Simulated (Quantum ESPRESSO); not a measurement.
# CrN (F-43m) in Quantum ESPRESSO: further runs, part 2 of 2

Quantum ESPRESSO 7.5.

## 3. Band structure, r2SCAN, collinear spin, ferromagnetic start

Contents of pw.in:

```
&CONTROL
  calculation = 'scf'
  prefix = 'pwscf'
  outdir = './tmp'
  pseudo_dir = './pseudo'
  tprnfor = .true.
  disk_io = 'low'
/
&SYSTEM
  ibrav = 0
  nat = 2
  ntyp = 2
  ecutwfc = 88
  nbnd = 19
  input_dft = 'r2scan'
  occupations = 'smearing'
  smearing = 'fd'
  degauss = 0.00367493
  nspin = 2
  starting_magnetization(1) = 0.2143
  starting_magnetization(2) = 0
  nosym = .true.
/
&ELECTRONS
  conv_thr = 1d-08
  electron_maxstep = 120
  mixing_beta = 0.3
/
ATOMIC_SPECIES
Cr    51.9961 Cr_ONCV_PBE-1.2.upf
N     14.0070 N_ONCV_PBE-1.2.upf
CELL_PARAMETERS angstrom
   0.0000000000    2.1998582200    2.1998582200
   2.1998582200    0.0000000000    2.1998582200
   2.1998582200    2.1998582200    0.0000000000
ATOMIC_POSITIONS crystal
Cr     0.7500000000    0.7500000000    0.7500000000
N      0.0000000000    0.0000000000    0.0000000000
K_POINTS automatic
8 8 8 0 0 0
```

Contents of bands.in:

```
&CONTROL
  calculation = 'bands'
  prefix = 'pwscf'
  outdir = './tmp'
  pseudo_dir = './pseudo'
  disk_io = 'low'
  verbosity = 'high'
/
&SYSTEM
  ibrav = 0
  nat = 2
  ntyp = 2
  ecutwfc = 88
  nbnd = 19
  input_dft = 'r2scan'
  occupations = 'smearing'
  smearing = 'fd'
  degauss = 0.00367493
  nspin = 2
  starting_magnetization(1) = 0.2143
  starting_magnetization(2) = 0
  nosym = .true.
/
&ELECTRONS
  conv_thr = 1d-08
  electron_maxstep = 120
  mixing_beta = 0.3
  diago_full_acc = .true.
  startingwfc = 'random'
/
ATOMIC_SPECIES
Cr    51.9961 Cr_ONCV_PBE-1.2.upf
N     14.0070 N_ONCV_PBE-1.2.upf
CELL_PARAMETERS angstrom
   0.0000000000    2.1998582200    2.1998582200
   2.1998582200    0.0000000000    2.1998582200
   2.1998582200    2.1998582200    0.0000000000
ATOMIC_POSITIONS crystal
Cr     0.7500000000    0.7500000000    0.7500000000
N      0.0000000000    0.0000000000    0.0000000000
K_POINTS crystal
60
 0.0000000000  0.0000000000  0.0000000000 1
 0.0625000000  0.0000000000  0.0625000000 1
 0.1250000000  0.0000000000  0.1250000000 1
 0.1875000000  0.0000000000  0.1875000000 1
 0.2500000000  0.0000000000  0.2500000000 1
 0.3125000000  0.0000000000  0.3125000000 1
 0.3750000000  0.0000000000  0.3750000000 1
 0.4375000000  0.0000000000  0.4375000000 1
 0.5000000000  0.0000000000  0.5000000000 1
 0.5000000000  0.0625000000  0.5625000000 1
 0.5000000000  0.1250000000  0.6250000000 1
 0.5000000000  0.1875000000  0.6875000000 1
 0.5000000000  0.2500000000  0.7500000000 1
 0.4375000000  0.3125000000  0.7500000000 1
 0.3750000000  0.3750000000  0.7500000000 1
 0.3375000000  0.3375000000  0.6750000000 1
 0.3000000000  0.3000000000  0.6000000000 1
 0.2625000000  0.2625000000  0.5250000000 1
 0.2250000000  0.2250000000  0.4500000000 1
 0.1875000000  0.1875000000  0.3750000000 1
 0.1500000000  0.1500000000  0.3000000000 1
 0.1125000000  0.1125000000  0.2250000000 1
 0.0750000000  0.0750000000  0.1500000000 1
 0.0375000000  0.0375000000  0.0750000000 1
 0.0000000000  0.0000000000  0.0000000000 1
 0.0625000000  0.0625000000  0.0625000000 1
 0.1250000000  0.1250000000  0.1250000000 1
 0.1875000000  0.1875000000  0.1875000000 1
 0.2500000000  0.2500000000  0.2500000000 1
 0.3125000000  0.3125000000  0.3125000000 1
 0.3750000000  0.3750000000  0.3750000000 1
 0.4375000000  0.4375000000  0.4375000000 1
 0.5000000000  0.5000000000  0.5000000000 1
 0.5250000000  0.4500000000  0.5250000000 1
 0.5500000000  0.4000000000  0.5500000000 1
 0.5750000000  0.3500000000  0.5750000000 1
 0.6000000000  0.3000000000  0.6000000000 1
 0.6250000000  0.2500000000  0.6250000000 1
 0.5833333333  0.2500000000  0.6666666667 1
 0.5416666667  0.2500000000  0.7083333333 1
 0.5000000000  0.2500000000  0.7500000000 1
 0.5000000000  0.2857142857  0.7142857143 1
 0.5000000000  0.3214285714  0.6785714286 1
 0.5000000000  0.3571428571  0.6428571429 1
 0.5000000000  0.3928571429  0.6071428571 1
 0.5000000000  0.4285714286  0.5714285714 1
 0.5000000000  0.4642857143  0.5357142857 1
 0.5000000000  0.5000000000  0.5000000000 1
 0.4821428571  0.4821428571  0.5357142857 1
 0.4642857143  0.4642857143  0.5714285714 1
 0.4464285714  0.4464285714  0.6071428571 1
 0.4285714286  0.4285714286  0.6428571429 1
 0.4107142857  0.4107142857  0.6785714286 1
 0.3928571429  0.3928571429  0.7142857143 1
 0.3750000000  0.3750000000  0.7500000000 1
 0.6250000000  0.2500000000  0.6250000000 1
 0.5937500000  0.1875000000  0.5937500000 1
 0.5625000000  0.1250000000  0.5625000000 1
 0.5312500000  0.0625000000  0.5312500000 1
 0.5000000000  0.0000000000  0.5000000000 1
```

Potentials or basis: SG15 PBE 1.2.

Launch:

```
OMP_NUM_THREADS=1 mpirun -n 2 pw.x -nk 2 -in pw.in > pw.out
OMP_NUM_THREADS=1 mpirun -n 2 pw.x -nk 2 -in bands.in > bands.out
```

It converged, with:

```yaml
Free_energy: -2551.8281 eV
Band_gap_on_the_k_mesh: none (metal or under the smearing width)
Net_moment: 2.33 μB per cell
Absolute_moment: 2.75 μB per cell
Site_moments: Cr +1.99; N -0.18 μB
Valence_electrons_inside_the_program's_atomic_spheres: Cr 10.69; N 4.17
```

Levels at the corners of the path, in eV from the Fermi level:
Spin up:
| point | band 7 | band 8 | band 9 | band 10 | band 11 | band 12 | band 13 | band 14 | band 15 | band 16 |
| --- | --- | --- | --- | --- | --- | --- | --- | --- | --- | --- |
| Γ | -6.30 | -6.30 | -2.44 | -2.44 | 2.42 | 3.94 | 3.94 | 3.94 | 15.52 | 15.52 |
| X | -4.44 | -4.44 | -2.70 | -1.82 | -0.45 | 0.16 | 0.16 | 7.43 | 11.69 | 15.05 |
| W | -5.44 | -4.39 | -2.86 | -1.94 | -1.33 | 0.16 | 1.14 | 9.08 | 11.95 | 13.76 |
| K | -4.94 | -4.84 | -2.95 | -1.99 | -0.76 | 0.40 | 0.99 | 8.42 | 11.51 | 14.01 |
| Γ | -6.30 | -6.30 | -2.44 | -2.44 | 2.42 | 3.94 | 3.94 | 3.94 | 15.52 | 15.52 |
| L | -5.84 | -5.84 | -1.93 | -1.93 | -0.81 | 2.24 | 2.24 | 7.65 | 9.63 | 15.10 |
| U | -4.94 | -4.84 | -2.95 | -1.99 | -0.76 | 0.40 | 0.99 | 8.42 | 11.51 | 14.01 |
| W | -5.44 | -4.39 | -2.86 | -1.94 | -1.33 | 0.16 | 1.14 | 9.08 | 11.95 | 13.76 |
| L | -5.84 | -5.84 | -1.93 | -1.93 | -0.81 | 2.24 | 2.24 | 7.65 | 9.63 | 15.10 |
| K | -4.94 | -4.84 | -2.95 | -1.99 | -0.76 | 0.40 | 0.99 | 8.42 | 11.51 | 14.01 |
| U | -4.94 | -4.84 | -2.95 | -1.99 | -0.76 | 0.40 | 0.99 | 8.42 | 11.51 | 14.01 |
| X | -4.44 | -4.44 | -2.70 | -1.82 | -0.45 | 0.16 | 0.16 | 7.43 | 11.69 | 15.05 |
Spin down:
```tsv
point	band 5	band 6	band 7	band 8	band 9	band 10	band 11	band 12
Γ	-18.02	-5.52	-5.52	-5.52	2.14	2.14	2.82	5.65
X	-16.35	-7.13	-4.25	-4.25	-0.89	2.68	2.68	3.01
W	-16.36	-6.29	-5.19	-4.31	-0.98	1.24	3.02	3.09
K	-16.39	-6.55	-4.95	-4.43	-0.76	2.02	2.23	3.78
Γ	-18.02	-5.52	-5.52	-5.52	2.14	2.14	2.82	5.65
L	-16.74	-6.88	-4.97	-4.97	1.62	2.39	2.39	4.12
U	-16.39	-6.55	-4.95	-4.43	-0.76	2.02	2.23	3.78
W	-16.36	-6.29	-5.19	-4.31	-0.98	1.24	3.02	3.09
L	-16.74	-6.88	-4.97	-4.97	1.62	2.39	2.39	4.12
K	-16.39	-6.55	-4.95	-4.43	-0.76	2.02	2.23	3.78
U	-16.39	-6.55	-4.95	-4.43	-0.76	2.02	2.23	3.78
X	-16.35	-7.13	-4.25	-4.25	-0.89	2.68	2.68	3.01
```

Caveat: the potentials were made for another functional, which shifts forces and pressure; a cell with one magnetic atom can't hold antiferromagnetic order, which such compounds often take.

## 4. The reference run

An earlier run on the cell as given: functional PBEsol; potentials or basis GBRV 1.5 PBEsol; cutoff 612 eV; density cutoff 4898 eV; k mesh 10 × 10 × 10; occupations fermi-dirac, width 0.05 eV; collinear spin, ferromagnetic start; starting moments [3.0, 0.0] μB.

- Pressure: -9.2 GPa
- Band gap on the k mesh: none (metal or under the smearing width)
- Net moment: 1.90 μB per cell
- Absolute moment: 2.12 μB per cell
- Site moments: Cr +1.59; N -0.10 μB
- Valence electrons inside the program's atomic spheres: Cr 10.74; N 4.11

## 5. Overview

```tsv
task	level	potentials or basis	k mesh	cutoff (eV)	form of the LDA correlation	SCF threshold	symmetry	gap on the mesh (eV)	pressure (GPa)	moment (μB)
band structure	LDA	GBRV 1.5 LDA	10 × 10 × 10	612	PZ81	4e-10 Ry	-	none	-17.3	1.67
band structure	r2SCAN	SG15 PBE 1.2	8 × 8 × 8	1197	-	1e-08 Ry	off	none	-	2.33
single point	PBEsol	GBRV 1.5 PBEsol	10 × 10 × 10	612	-	4e-10 Ry	-	none	-9.2	1.90
```

Alike in all rows: spin collinear, ferromagnetic start; cell as given; smearing fermi-dirac 0.05 eV.

Caveats: a cell with one magnetic atom can't hold antiferromagnetic order, which such compounds often take; so large a pressure means that the cell lies far from this level's equilibrium, or that cutoff or potentials fall short (some runs); the potentials were made for another functional, which shifts forces and pressure (some runs).

Total energies depend on the potentials used, so only differences within one code and one set of settings carry meaning.
